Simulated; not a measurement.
# ZnCr2S4: pressure against volume

ZnCr2S4, Fd-3m, a = 10.033 Å. The structure is a COD entry; whether it is the stable form wasn't checked. The program: PBE, PAW, 420 eV, Γ-centred 6×6×6 mesh on 14 atoms, Gaussian smearing 0.10 eV; collinear spin, largest moment 2.7 μB. Shape and atoms are relaxed at each volume; pressure is positive in compression.

| V (Å³/atom) | P (GPa) |
| --- | --- |
| 15.873 | ? |
| 16.414 | 10.20 |
| 16.955 | 6.27 |
| 17.496 | 2.88 |
| 18.037 | 0.01 |
| 18.578 | -2.43 |
| 19.119 | -4.49 |
| 19.841 | -6.75 |

Q: Take V0 = 18.037 Å³/atom, count pressures from its P0 = 0.01 GPa, fit the third-order Birch–Murnaghan form to the other rows, and predict the missing pressure.

A: With the Eulerian strain f = ½[(V0/V)^(2/3) − 1] and y = (P − P0)/[3f(1 + 2f)^(5/2)], the form is the line y = B0 + 1.5 B0 (B0′ − 4) f. Rows (f, y): 0.03244, 89.5; 0.02105, 89.4; 0.01025, 88.7; -0.00975, 87.6; -0.01905, 86.8; -0.03079, 85.8. Means f = 0.0006917, y = 87.967; Σ(Δf)² = 0.003004, ΣΔfΔy = 0.1799; the slope is their ratio. y = 87.93 + 59.91 f GPa, so B0 = 87.9 GPa and B0′ = 4 + 2 × (59.91)/(3 × 87.93) = 4.45. At V = 15.873, f = 0.04447, y = 90.59 and P = 14.97 GPa. The run gave 14.82 GPa, so the fit is 0.15 GPa too high, a small miss on the scale of the series.

The state reached may not be the lowest one. The program reads another magnetic order as possibly lower. Moments started parallel, and an antiferromagnetic order may lie lower.

Cost: 8 runs of about 23 core-minutes in all, on Arm Neoverse V2 (shared hosts).